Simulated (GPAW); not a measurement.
# InAs (F-43m) in GPAW: notebook, part 2 of 2

GPAW 26.7.0. The steps go on from the part before.

## Step 4: Relaxation of cell and atoms, LDA

run.py

```python
from ase.filters import FrechetCellFilter
from ase.io import read, write
from ase.optimize import BFGS
from gpaw import GPAW, PW

atoms = read('InAs.xyz')

calc = GPAW(mode=PW(600),
            xc='LDA',
            kpts={'size': (8, 8, 8), 'gamma': True},
            occupations={'name': 'fermi-dirac', 'width': 0.05},
            nbands=18,
            convergence={'density': 1e-05, 'forces': 0.0001},
            maxiter=150,
            txt='gpaw.txt')
atoms.calc = calc
opt = BFGS(FrechetCellFilter(atoms), trajectory='relax.traj', logfile='-')
done = opt.run(fmax=0.02, steps=40)
calc.write('gs.gpw')
write('result.traj', atoms)
print('Converged:', done)
print('Cell:', atoms.cell.cellpar().round(4))
print('Volume:', round(atoms.get_volume(), 4))
print(atoms.get_scaled_positions().round(5))
```

InAs.xyz

```xyz
2
Lattice="0.0000000000 3.0180000000 3.0180000000 3.0180000000 0.0000000000 3.0180000000 3.0180000000 3.0180000000 0.0000000000" Properties=species:S:1:pos:R:3 pbc="T T T"
In     0.0000000000      0.0000000000      0.0000000000
As     4.5270000000      4.5270000000      4.5270000000
```

Potentials or basis: the program's PAW data sets (release 1.2.1) made for this functional, pw.

On the command line:

```console
$ OMP_NUM_THREADS=1 python run.py
```

gpaw.txt:

```text
__  _  _
 | _ |_)|_||  |
 |__||  | ||/\| - 26.7.0

Input parameters:
  mode=PW(ecut=600.0),
  convergence={'density': 1e-05, 'forces': 0.0001},
  kpts=MonkhorstPack(size=(8, 8, 8), gamma=True),
  maxiter=150,
  nbands=18,
  occupations=Occupations(name='fermi-dirac', width=0.05),
  xc=XC(name='LDA')

Diagonalizing LCAO Hamiltonian
Converting LCAO to pw mode

                     As

       In

Atoms  # Å, Bohr magnetons
|   | symbol |        x |        y |        z |    initial magnetic moments |
|---|--------|----------|----------|----------|-----------------------------|
| 0 |     In | 0.000000 | 0.000000 | 0.000000 | ( 0.0000,  0.0000,  0.0000) |
| 1 |     As | 4.527000 | 4.527000 | 4.527000 | ( 0.0000,  0.0000,  0.0000) |

Unit cell  # Å
| periodic |        x |        y |        z |  lengths |    angles |
|----------|----------|----------|----------|----------|-----------|
|      yes | 0.000000 | 3.018000 | 3.018000 | 4.268097 | 60.000000 |
|      yes | 3.018000 | 0.000000 | 3.018000 | 4.268097 | 60.000000 |
|      yes | 3.018000 | 3.018000 | 0.000000 | 4.268097 | 60.000000 |

Number of symmetries: 24
Symmetry operations  # r_c * U_cc + t_c -> r_c
|    | kind |            matrix            |
|----|------|------------------------------|
|  0 |  E   |  1, 0, 0,  0, 1, 0,  0, 0, 1 |
|  1 |  σ   |  1, 0, 0,  0, 0, 1,  0, 1, 0 |
|  2 |  σ   |  1, 0,-1,  0, 1,-1,  0, 0,-1 |
|  3 |  C3  |  1, 0,-1,  0, 0,-1,  0, 1,-1 |
|  4 |  C3  |  1,-1, 0,  0,-1, 1,  0,-1, 0 |
|  5 |  σ   |  1,-1, 0,  0,-1, 0,  0,-1, 1 |
|  6 |  σ   |  0, 1, 0,  1, 0, 0,  0, 0, 1 |
|  7 |  C3  |  0, 1, 0,  0, 0, 1,  1, 0, 0 |
|  8 |  C2  |  0, 1,-1,  1, 0,-1,  0, 0,-1 |
|  9 |  S4  |  0, 1,-1,  0, 0,-1,  1, 0,-1 |
| 10 |  C3  |  0, 0, 1,  1, 0, 0,  0, 1, 0 |
| 11 |  σ   |  0, 0, 1,  0, 1, 0,  1, 0, 0 |
| 12 |  S4  |  0, 0,-1,  1, 0,-1,  0, 1,-1 |
| 13 |  C3  |  0, 0,-1,  0, 1,-1,  1, 0,-1 |
| 14 |  S4  |  0,-1, 1,  1,-1, 0,  0,-1, 0 |
| 15 |  C2  |  0,-1, 1,  0,-1, 0,  1,-1, 0 |
| 16 |  C3  |  0,-1, 0,  1,-1, 0,  0,-1, 1 |
| 17 |  S4  |  0,-1, 0,  0,-1, 1,  1,-1, 0 |
| 18 |  S4  | -1, 1, 0, -1, 0, 1, -1, 0, 0 |
| 19 |  C3  | -1, 1, 0, -1, 0, 0, -1, 0, 1 |
| 20 |  C3  | -1, 0, 1, -1, 1, 0, -1, 0, 0 |
| 21 |  S4  | -1, 0, 1, -1, 0, 0, -1, 1, 0 |
| 22 |  σ   | -1, 0, 0, -1, 1, 0, -1, 0, 1 |
| 23 |  C2  | -1, 0, 0, -1, 0, 1, -1, 1, 0 |
[... 165 lines left out ...]
Fermi level: 4.644
Eigenvalues  # (at kpt = [0.000, 0.000, 0.000])
| band index |      eig [eV] | occ [0-2] |
|------------|---------------|-----------|
|          0 |        -9.663 |     2.000 |
|        ... |               |           |
|          2 |        -9.663 |     2.000 |
|          3 |        -9.530 |     2.000 |
|          4 |        -9.530 |     2.000 |
|          5 |        -7.373 |     2.000 |
|          6 |         4.194 |     2.000 |
|          7 |         4.598 |     1.432 |
[... 8 lines left out ...]
|         16 |        14.975 |     0.000 |
|         17 |        14.975 |     0.000 |

No gap
No difference between direct/indirect transitions

Stress tensor  # eV/Ang^3
|        x |        y |        z |
|----------|----------|----------|
| 0.003194 | 0.000000 | 0.000000 |
| 0.000000 | 0.003194 | 0.000000 |
| 0.000000 | 0.000000 | 0.003194 |

Forces  # eV/Ang
|       x |        y |       z |
|---------|----------|---------|
| 0.00000 |  0.00000 | 0.00000 |  # In   0
| 0.00000 | -0.00000 | 0.00000 |  # As   1

Interpolating wave functions to new cell

                     As

       In

Atoms  # Å, Bohr magnetons
|   | symbol |         x |        y |         z |    initial magnetic moments |
|---|--------|-----------|----------|-----------|-----------------------------|
| 0 |     In | -0.000000 | 0.000000 | -0.000000 | ( 0.0000,  0.0000,  0.0000) |
| 1 |     As |  4.524162 | 4.524162 |  4.524162 | ( 0.0000,  0.0000,  0.0000) |

Unit cell  # Å
| periodic |         x |         y |         z |  lengths |    angles |
|----------|-----------|-----------|-----------|----------|-----------|
|      yes | -0.000000 |  3.016108 |  3.016108 | 4.265421 | 60.000000 |
|      yes |  3.016108 | -0.000000 |  3.016108 | 4.265421 | 60.000000 |
|      yes |  3.016108 |  3.016108 | -0.000000 | 4.265421 | 60.000000 |

Number of symmetries: 24
Symmetry operations  # r_c * U_cc + t_c -> r_c
|    | kind |            matrix            |
|----|------|------------------------------|
|  0 |  E   |  1, 0, 0,  0, 1, 0,  0, 0, 1 |
|  1 |  σ   |  1, 0, 0,  0, 0, 1,  0, 1, 0 |
|  2 |  σ   |  1, 0,-1,  0, 1,-1,  0, 0,-1 |
|  3 |  C3  |  1, 0,-1,  0, 0,-1,  0, 1,-1 |
|  4 |  C3  |  1,-1, 0,  0,-1, 1,  0,-1, 0 |
|  5 |  σ   |  1,-1, 0,  0,-1, 0,  0,-1, 1 |
|  6 |  σ   |  0, 1, 0,  1, 0, 0,  0, 0, 1 |
|  7 |  C3  |  0, 1, 0,  0, 0, 1,  1, 0, 0 |
|  8 |  C2  |  0, 1,-1,  1, 0,-1,  0, 0,-1 |
|  9 |  S4  |  0, 1,-1,  0, 0,-1,  1, 0,-1 |
| 10 |  C3  |  0, 0, 1,  1, 0, 0,  0, 1, 0 |
| 11 |  σ   |  0, 0, 1,  0, 1, 0,  1, 0, 0 |
| 12 |  S4  |  0, 0,-1,  1, 0,-1,  0, 1,-1 |
| 13 |  C3  |  0, 0,-1,  0, 1,-1,  1, 0,-1 |
| 14 |  S4  |  0,-1, 1,  1,-1, 0,  0,-1, 0 |
| 15 |  C2  |  0,-1, 1,  0,-1, 0,  1,-1, 0 |
| 16 |  C3  |  0,-1, 0,  1,-1, 0,  0,-1, 1 |
| 17 |  S4  |  0,-1, 0,  0,-1, 1,  1,-1, 0 |
| 18 |  S4  | -1, 1, 0, -1, 0, 1, -1, 0, 0 |
| 19 |  C3  | -1, 1, 0, -1, 0, 0, -1, 0, 1 |
| 20 |  C3  | -1, 0, 1, -1, 1, 0, -1, 0, 0 |
| 21 |  S4  | -1, 0, 1, -1, 0, 0, -1, 1, 0 |
| 22 |  σ   | -1, 0, 0, -1, 1, 0, -1, 0, 1 |
| 23 |  C2  | -1, 0, 0, -1, 0, 1, -1, 1, 0 |
[... 162 lines left out ...]
Fermi level: 4.664
Eigenvalues  # (at kpt = [0.000, 0.000, 0.000])
| band index |      eig [eV] | occ [0-2] |
|------------|---------------|-----------|
|          0 |        -9.647 |     2.000 |
|        ... |               |           |
|          2 |        -9.647 |     2.000 |
|          3 |        -9.513 |     2.000 |
|          4 |        -9.513 |     2.000 |
|          5 |        -7.366 |     2.000 |
|          6 |         4.224 |     2.000 |
|          7 |         4.618 |     1.431 |
[... 8 lines left out ...]
|         16 |        14.998 |     0.000 |
|         17 |        14.998 |     0.000 |

No gap
No difference between direct/indirect transitions

Stress tensor  # eV/Ang^3
|        x |         y |         z |
|----------|-----------|-----------|
| 0.002510 |  0.000000 |  0.000000 |
| 0.000000 |  0.002510 | -0.000000 |
| 0.000000 | -0.000000 |  0.002510 |

Forces  # eV/Ang
|       x |       y |        z |
|---------|---------|----------|
| 0.00000 | 0.00000 | -0.00000 |  # In   0
| 0.00000 | 0.00000 | -0.00000 |  # As   1

Interpolating wave functions to new cell

                     As

       In

Atoms  # Å, Bohr magnetons
|   | symbol |         x |        y |         z |    initial magnetic moments |
|---|--------|-----------|----------|-----------|-----------------------------|
| 0 |     In | -0.000000 | 0.000000 | -0.000000 | ( 0.0000,  0.0000,  0.0000) |
| 1 |     As |  4.513850 | 4.513850 |  4.513850 | ( 0.0000,  0.0000,  0.0000) |

Unit cell  # Å
| periodic |         x |        y |        z |  lengths |    angles |
|----------|-----------|----------|----------|----------|-----------|
|      yes | -0.000000 | 3.009233 | 3.009233 | 4.255699 | 60.000000 |
|      yes |  3.009233 | 0.000000 | 3.009233 | 4.255699 | 60.000000 |
|      yes |  3.009233 | 3.009233 | 0.000000 | 4.255699 | 60.000000 |

Number of symmetries: 24
Symmetry operations  # r_c * U_cc + t_c -> r_c
|    | kind |            matrix            |
|----|------|------------------------------|
|  0 |  E   |  1, 0, 0,  0, 1, 0,  0, 0, 1 |
|  1 |  σ   |  1, 0, 0,  0, 0, 1,  0, 1, 0 |
|  2 |  σ   |  1, 0,-1,  0, 1,-1,  0, 0,-1 |
|  3 |  C3  |  1, 0,-1,  0, 0,-1,  0, 1,-1 |
|  4 |  C3  |  1,-1, 0,  0,-1, 1,  0,-1, 0 |
|  5 |  σ   |  1,-1, 0,  0,-1, 0,  0,-1, 1 |
|  6 |  σ   |  0, 1, 0,  1, 0, 0,  0, 0, 1 |
|  7 |  C3  |  0, 1, 0,  0, 0, 1,  1, 0, 0 |
|  8 |  C2  |  0, 1,-1,  1, 0,-1,  0, 0,-1 |
|  9 |  S4  |  0, 1,-1,  0, 0,-1,  1, 0,-1 |
| 10 |  C3  |  0, 0, 1,  1, 0, 0,  0, 1, 0 |
| 11 |  σ   |  0, 0, 1,  0, 1, 0,  1, 0, 0 |
| 12 |  S4  |  0, 0,-1,  1, 0,-1,  0, 1,-1 |
| 13 |  C3  |  0, 0,-1,  0, 1,-1,  1, 0,-1 |
| 14 |  S4  |  0,-1, 1,  1,-1, 0,  0,-1, 0 |
| 15 |  C2  |  0,-1, 1,  0,-1, 0,  1,-1, 0 |
| 16 |  C3  |  0,-1, 0,  1,-1, 0,  0,-1, 1 |
| 17 |  S4  |  0,-1, 0,  0,-1, 1,  1,-1, 0 |
| 18 |  S4  | -1, 1, 0, -1, 0, 1, -1, 0, 0 |
| 19 |  C3  | -1, 1, 0, -1, 0, 0, -1, 0, 1 |
| 20 |  C3  | -1, 0, 1, -1, 1, 0, -1, 0, 0 |
| 21 |  S4  | -1, 0, 1, -1, 0, 0, -1, 1, 0 |
| 22 |  σ   | -1, 0, 0, -1, 1, 0, -1, 0, 1 |
| 23 |  C2  | -1, 0, 0, -1, 0, 1, -1, 1, 0 |
[... 164 lines left out ...]
Fermi level: 4.736
Eigenvalues  # (at kpt = [0.000, 0.000, 0.000])
| band index |      eig [eV] | occ [0-2] |
|------------|---------------|-----------|
|          0 |        -9.590 |     2.000 |
|        ... |               |           |
|          2 |        -9.590 |     2.000 |
|          3 |        -9.453 |     2.000 |
|          4 |        -9.453 |     2.000 |
|          5 |        -7.338 |     2.000 |
|          6 |         4.331 |     1.999 |
|          7 |         4.690 |     1.428 |
[... 8 lines left out ...]
|         16 |        15.083 |     0.000 |
|         17 |        15.083 |     0.000 |

No gap
No difference between direct/indirect transitions

Stress tensor  # eV/Ang^3
|         x |         y |         z |
|-----------|-----------|-----------|
| -0.000057 | -0.000000 | -0.000000 |
| -0.000000 | -0.000057 | -0.000000 |
| -0.000000 | -0.000000 | -0.000057 |

Forces  # eV/Ang
|       x |        y |       z |
|---------|----------|---------|
| 0.00000 |  0.00000 | 0.00000 |  # In   0
| 0.00000 | -0.00000 | 0.00000 |  # As   1

# Writing to gs.gpw (mode='')
```

Results:

```yaml
Free_energy: -9.2763 eV
Relaxed_volume: 27.25 Å³/atom
Relaxed_cell: a = 4.256 Å, b = 4.256 Å, c = 4.256 Å, α = 60.00°, β = 60.00°, γ = 60.00°
Space_group_after_relaxing_to_0.05_Å: F-43m (No. 216)
Energy_gained_by_relaxing: 0.3 meV/atom
Ionic_steps: 3
Pressure_after_relaxing: 0.0 GPa
Band_gap_on_the_k_mesh: none (metal or under the smearing width)
```

Step by step:
| step | energy change (eV) | largest force (eV/Å) | pressure (GPa) | volume (Å³) |
| --- | --- | --- | --- | --- |
| 1 | 0.0000 | 0.0000 | -0.51 | 54.98 |
| 2 | -0.0003 | 0.0000 | -0.40 | 54.87 |
| 3 | -0.0006 | 0.0000 | 0.01 | 54.50 |

Final structure:
```xyz
2
Lattice="0.0000 3.0092 3.0092 3.0092 0.0000 3.0092 3.0092 3.0092 0.0000" Properties=species:S:1:pos:R:3 pbc="T T T"
In    0.0000    0.0000    0.0000
As    4.5139    4.5139    4.5139
```

Levels at points of the mesh, in eV from the Fermi level:
```
           k point  band 7  band 8  band 9  band 10  band 11  band 12
(0.00, 0.00, 0.00)   -0.40   -0.05   -0.05    -0.05     3.77     3.77
(0.50, 0.50, 0.00)   -6.04   -2.45   -2.45     1.35     1.91     9.04
(0.50, 0.50, 0.50)   -5.97   -1.07   -1.07     0.77     4.57     4.57
```

Caveat: the real-space grid changes only in steps as the cell moves; this crystal is a semiconductor, whose small gap the functional closes, so the metal is an error of the method. LDA usually gives volumes a few per cent too small.

## Step 5: Relaxation of cell and atoms, PBEsol

run.py

```python
from ase import Atoms
from ase.filters import FrechetCellFilter
from ase.io import write
from ase.optimize import LBFGS
from gpaw import GPAW, PW, setup_paths

setup_paths.insert(0, '.')

atoms = Atoms(['In', 'As'],
              cell=[[0.0, 3.018, 3.018],
                    [3.018, 0.0, 3.018],
                    [3.018, 3.018, 0.0]],
              scaled_positions=[[0.0, 0.0, 0.0],
                                [0.75, 0.75, 0.75]],
              pbc=True)

calc = GPAW(mode=PW(600),
            xc='PBEsol',
            kpts={'size': (8, 8, 8), 'gamma': True},
            occupations={'name': 'fermi-dirac', 'width': 0.05},
            nbands=18,
            convergence={'density': 1e-05, 'forces': 0.0001},
            maxiter=150,
            txt='gpaw.txt')
atoms.calc = calc
opt = LBFGS(FrechetCellFilter(atoms), trajectory='relax.traj', logfile='-')
done = opt.run(fmax=0.02, steps=40)
calc.write('gs.gpw')
write('result.traj', atoms)
print('Converged:', done)
print('Cell:', atoms.cell.cellpar().round(4))
print('Volume:', round(atoms.get_volume(), 4))
print(atoms.get_scaled_positions().round(5))
```

Potentials or basis: PAW data sets generated in the run's folder for this functional, pw.

On the command line:

```console
$ gpaw-setup -f PBEsol As In
$ OMP_NUM_THREADS=1 python run.py
```

It converged, with:

```yaml
Free_energy: -8.7214 eV
Relaxed_volume: 28.08 Å³/atom
Relaxed_cell: a = 4.299 Å, b = 4.299 Å, c = 4.299 Å, α = 60.00°, β = 60.00°, γ = 60.00°
Space_group_after_relaxing_to_0.05_Å: F-43m (No. 216)
Energy_gained_by_relaxing: 2.6 meV/atom
Ionic_steps: 3
Pressure_after_relaxing: 0.0 GPa
Band_gap_on_the_k_mesh: none (metal or under the smearing width)
```

Step by step:
| step | energy change (eV) | largest force (eV/Å) | pressure (GPa) | volume (Å³) |
| --- | --- | --- | --- | --- |
| 1 | 0.0000 | 0.0000 | 1.31 | 54.98 |
| 2 | -0.0020 | 0.0000 | 1.01 | 55.24 |
| 3 | -0.0051 | 0.0000 | 0.03 | 56.17 |

Final structure:
```
CELL_PARAMETERS angstrom
0.00000 3.03964 3.03964
3.03964 0.00000 3.03964
3.03964 3.03964 0.00000
ATOMIC_POSITIONS crystal
In 0.00000 0.00000 0.00000
As 0.75000 0.75000 0.75000
```

Levels at points of the mesh, in eV from the Fermi level:
```tsv
k point	band 6	band 7	band 8	band 9	band 10	band 11	band 12	band 13
(0.00, 0.00, 0.00)	-11.83	-0.41	-0.05	-0.05	-0.05	3.79	3.79	3.79
(0.50, 0.50, 0.00)	-9.86	-5.85	-2.35	-2.35	1.42	1.94	8.93	9.05
(0.50, 0.50, 0.50)	-10.39	-5.78	-1.03	-1.03	0.80	4.56	4.56	6.66
```

Caveat: the real-space grid changes only in steps as the cell moves; this crystal is a semiconductor, whose small gap the functional closes, so the metal is an error of the method. Zero-point motion and thermal expansion aren't in these numbers.

## Step 6: The runs side by side

```csv
task,level,potentials or basis,cell,smearing,optimizer,fmax,max steps,convergence,gap on the mesh (eV),pressure (GPa),relaxed volume (Å³/atom)
single point,PBE,"GPAW PAW data sets (gpaw-data 1.2.1), pw",as given,gaussian 0.011 eV,-,-,-,-,none,4.0,-
relaxation of cell and atoms,PBE,"GPAW PAW data sets (gpaw-data 1.2.1), pw",relaxed,fermi-dirac 0.05 eV,FIRE,0.02 eV/Å,100,density=1e-05 forces=0.0001,none,0.0,29.46
relaxation of cell and atoms,LDA,"the program's PAW data sets (release 1.2.1) made for this functional, pw",relaxed,fermi-dirac 0.05 eV,BFGS,0.02 eV/Å,40,density=1e-05 forces=0.0001,none,0.0,27.25
relaxation of cell and atoms,PBEsol,"PAW data sets generated in the run's folder for this functional, pw",relaxed,fermi-dirac 0.05 eV,LBFGS,0.02 eV/Å,40,density=1e-05 forces=0.0001,none,0.0,28.08
```

Alike in all rows: no spin polarisation; k mesh 8 × 8 × 8; cutoff (eV) 600.

Caveats: this crystal is a semiconductor, whose small gap the functional closes, so the metal is an error of the method; the real-space grid changes only in steps as the cell moves (some runs).

Total energies depend on the potentials used, so only differences within one code and one set of settings carry meaning.

## Step 7: Comparison with measurements

Step 2. A measured gap of InAs is 0.418 eV (direct; 4.2 K; a printed reference work, data compilation); the calculated 0.00 eV misses it by -0.42 eV. Spin-orbit coupling on As, In is left out. The value is that of PBE on a finite k mesh, which can miss the band edges, without temperature or zero-point motion. Semilocal functionals fall short of measured gaps as a rule.
